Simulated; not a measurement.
**C: other elements on the same sites**

Computed with DFT r2SCAN, scalar-relativistic, plane waves, PAW. (500 eV cutoff, 18×18×18 k-mesh, Gaussian smearing of 0.01 eV, no spin polarisation)

The relaxed crystal:

```xyz
4
Lattice="1.2279 0.7089 7.2453 -1.2279 0.7089 7.2453 0.0000 -1.4178 7.2453" Properties=species:S:1:pos:R:3 pbc="T T T"
C     0.0000    0.0000   19.9747
C     0.0000    0.0000    5.4841
C     0.0000    0.0000   16.2517
C     0.0000    0.0000    1.7611
```

Each substitution replaces an element on all its sites; cell and atoms are then relaxed within the symmetry of the start. The crystals needn't be the stable forms of their compositions. Lengths are those of the primitive cell. Mesh and smearing follow each crystal's size and gap, and all runs are without spin polarisation.

Problem. Give the relaxed structure after C→Ge.

Solution.
```xyz
4
Lattice="2.0103 1.1606 6.5878 -2.0103 1.1606 6.5878 0.0000 -2.3213 6.5878" Properties=species:S:1:pos:R:3 pbc="T T T"
Ge    0.0000    0.0000   18.4688
Ge    0.0000    0.0000    4.4497
Ge    0.0000    0.0000   15.3137
Ge    0.0000    0.0000    1.2946
```
It takes space group R-3m (No. 166, trigonal). The conventional cell has a = 4.021 Å, b = 4.021 Å, c = 19.763 Å, α = 90.00°, β = 90.00°, γ = 120.00°. Around Ge (site symmetry 3m) lie 4 Ge at 2.47 to 2.59 Å. Around Ge (site symmetry 3m) lie 3 Ge at 2.47 Å.

Problem. Give the relaxed structure after C→Si.

Solution.
```xyz
4
Lattice="1.9606 1.1320 5.8323 -1.9606 1.1320 5.8323 0.0000 -2.2639 5.8323" Properties=species:S:1:pos:R:3 pbc="T T T"
Si    0.0000    0.0000   16.2205
Si    0.0000    0.0000    3.9253
Si    0.0000    0.0000   13.5716
Si    0.0000    0.0000    1.2764
```
The structure is trigonal, space group R-3m (No. 166). The conventional cell has a = 3.921 Å, b = 3.921 Å, c = 17.497 Å, α = 90.00°, β = 90.00°, γ = 120.00°. Si (site symmetry 3m) has 5 Si at 2.35 to 2.65 Å as nearest neighbours. Si (site symmetry 3m) is surrounded by 4 Si at 2.35 to 2.65 Å.

Run times: 3 of the runs behind this (r2SCAN cell relaxation; inputs of 4 atoms) needed 96 s to 6.3 min of wall time each, on one thread of AMD EPYC 7R43 (Zen 3) or Arm Neoverse V1. Launch command: `dft run input.yaml --threads 1 --pin off --max-ram 2560MiB --backend cpu --events-out ev --progress --plain --runs-dir out`. The hosts were shared, and the program was a development build.
